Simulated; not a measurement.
**LiBr: what the electron mass says about interband coupling**

Theory: DFT PBE, scalar-relativistic, plane waves, PAW.

Settings: cutoff 420 eV, Γ-centred mesh 6×6×4 on the computed 4-atom cell, Gaussian smearing of 0.02 eV; no spin polarisation.

Relaxed cell: P6_3mc, a = 4.189 Å, b = 4.189 Å, c = 6.750 Å, α = 90.00°, β = 90.00°, γ = 120.00°, 4 atoms in the primitive cell. This wurtzite form isn't the usual stable structure of the compound.

The direct gap at Γ is 4.917 eV, and at Γ the conduction band has a mass of 0.4033 mₑ and the lightest hole 0.4569 mₑ, both along z.

Use two-band k·p theory to get the Kane energy. As an exercise, what mass follows if the true gap is 1.5 times the computed one (semilocal functionals can miss by more, threefold or worse in zinc and cadmium oxides)?

Coupling to the valence top alone gives mₑ/m* = 1 + E_P/E_g, so E_P = E_g (mₑ/m* − 1) = 4.917 × (2.48 − 1) = 7.3 eV. The light hole is the mirror band, mₑ/mₗₕ = E_P/E_g − 1, and gives 15.7 eV; the spread shows what other bands add. Fits to experiment give about 15 to 31 eV for common tetrahedral semiconductors; the figure from the electron is a net one, lowered by higher conduction bands, and semilocal functionals tend to give less. With E_P fixed and E_g = 7.38 eV the mass becomes 0.503 mₑ: in this model the mass grows with the gap, in proportion where E_P ≫ E_g, which is why functionals that close gaps give light electrons. A correction that opens the gap also strengthens the coupling, so the true mass usually rises less. Remote bands and spin-orbit splitting are left out of the model.

Cost: 3 of the runs behind this (inputs of 4 atoms) took 5.1 to 33 s of wall time each, on one thread (processor not recorded). Among them: PBE single point, 33 s. The program was a development build.
